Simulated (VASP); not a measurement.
A run of VASP 6.6.1 is set up as follows.

File POSCAR:

```
ZrPbO3
1.0
    4.1419200000      0.0000000000      0.0000000000
    0.0000000000      4.1419200000      0.0000000000
    0.0000000000      0.0000000000      4.1419200000
Zr Pb O
1 1 3
Direct
    0.0000000000      0.0000000000      0.0000000000
    0.5000000000      0.5000000000      0.5000000000
    0.5000000000      0.0000000000      0.0000000000
    0.0000000000      0.0000000000      0.5000000000
    0.0000000000      0.5000000000      0.0000000000
```

The input INCAR.step1:

```
SYSTEM = ZrPbO3
ALGO = Normal
EDIFF = 1E-5
ENCUT = 520
GGA = PE
ISIF = 2
ISMEAR = 0
LASPH = .True.
LCHARG = .False.
LMAXMIX = 4
LREAL = .False.
LWAVE = .True.
NELM = 60
PREC = Accurate
SIGMA = 0.02
```

The input INCAR.step2:

```
SYSTEM = ZrPbO3
ALGO = Normal
EDIFF = 1E-6
ENCUT = 520
ISIF = 2
ISMEAR = 0
ISTART = 1
LASPH = .True.
LCHARG = .False.
LMAXMIX = 4
LREAL = .False.
LWAVE = .False.
METAGGA = MBJ
NELM = 60
PREC = Accurate
SIGMA = 0.02
```

Contents of KPOINTS:

```
k-points
0
Gamma
  6 6 6
  0 0 0
```

KPOINTS_OPT

```
path GXMGRX,MR
20
line-mode
reciprocal
 0.0000000000  0.0000000000  0.0000000000  G
 0.0000000000  0.5000000000  0.0000000000  X

 0.0000000000  0.5000000000  0.0000000000  X
 0.5000000000  0.5000000000  0.0000000000  M

 0.5000000000  0.5000000000  0.0000000000  M
 0.0000000000  0.0000000000  0.0000000000  G

 0.0000000000  0.0000000000  0.0000000000  G
 0.5000000000  0.5000000000  0.5000000000  R

 0.5000000000  0.5000000000  0.5000000000  R
 0.0000000000  0.5000000000  0.0000000000  X

 0.5000000000  0.5000000000  0.0000000000  M
 0.5000000000  0.5000000000  0.5000000000  R
```

Potentials or basis: VASP PAW PBE potentials, release 64 (Zr_sv, Pb_d, O).

Command:

```bash
$ cat potpaw_PBE.64/Zr_sv/POTCAR potpaw_PBE.64/Pb_d/POTCAR potpaw_PBE.64/O/POTCAR > POTCAR
$ cp INCAR.step1 INCAR
$ mpirun -np 1 vasp_std > vasp.out
$ cp INCAR.step2 INCAR
$ mpirun -np 1 vasp_std > vasp.out
```

Task: Estimate the band gap on the k mesh.

Result: 3.55 eV, direct.

Task: What does it give for the band gap along the path?

Result: 3.55 eV, direct.

Levels at the corners of the path, in eV from the valence-band top:
| point | band 18 | band 19 | band 20 | band 21 | band 22 | band 23 | band 24 | band 25 | band 26 |
| --- | --- | --- | --- | --- | --- | --- | --- | --- | --- |
| Γ | -1.11 | -1.11 | -0.68 | -0.68 | -0.68 | 4.43 | 4.43 | 4.43 | 7.49 |
| X | -1.61 | -1.28 | -0.70 | -0.70 | 0.00 | 3.55 | 4.47 | 5.88 | 5.88 |
| X | -1.61 | -1.28 | -0.70 | -0.70 | 0.00 | 3.55 | 4.47 | 5.88 | 5.88 |
| M | -2.00 | -2.00 | -1.35 | -1.04 | -0.15 | 5.41 | 5.41 | 5.48 | 6.43 |
| M | -2.00 | -2.00 | -1.35 | -1.04 | -0.15 | 5.41 | 5.41 | 5.48 | 6.43 |
| Γ | -1.11 | -1.11 | -0.68 | -0.68 | -0.68 | 4.43 | 4.43 | 4.43 | 7.52 |
| Γ | -1.11 | -1.11 | -0.68 | -0.68 | -0.68 | 4.43 | 4.43 | 4.43 | 7.50 |
| R | -4.19 | -3.51 | -0.17 | -0.17 | -0.17 | 6.69 | 6.69 | 6.69 | 7.71 |
| R | -4.19 | -3.51 | -0.17 | -0.17 | -0.17 | 6.69 | 6.69 | 6.69 | 7.71 |
| X | -1.61 | -1.28 | -0.70 | -0.70 | 0.00 | 3.55 | 4.47 | 5.88 | 5.88 |
| M | -2.00 | -2.00 | -1.35 | -1.04 | -0.15 | 5.41 | 5.41 | 5.48 | 6.43 |
| R | -4.19 | -3.51 | -0.17 | -0.17 | -0.17 | 6.69 | 6.69 | 6.69 | 7.71 |

Caveat: spin-orbit coupling is left out, which as a rule narrows the gap of such compounds by several tenths of an eV.

Run time: the TB-mBJ band structure behind this (5 atoms in its input) took 2.9 min on one MPI rank of Intel Xeon Platinum 8488C (Sapphire Rapids). The host was shared, so the time is rough.
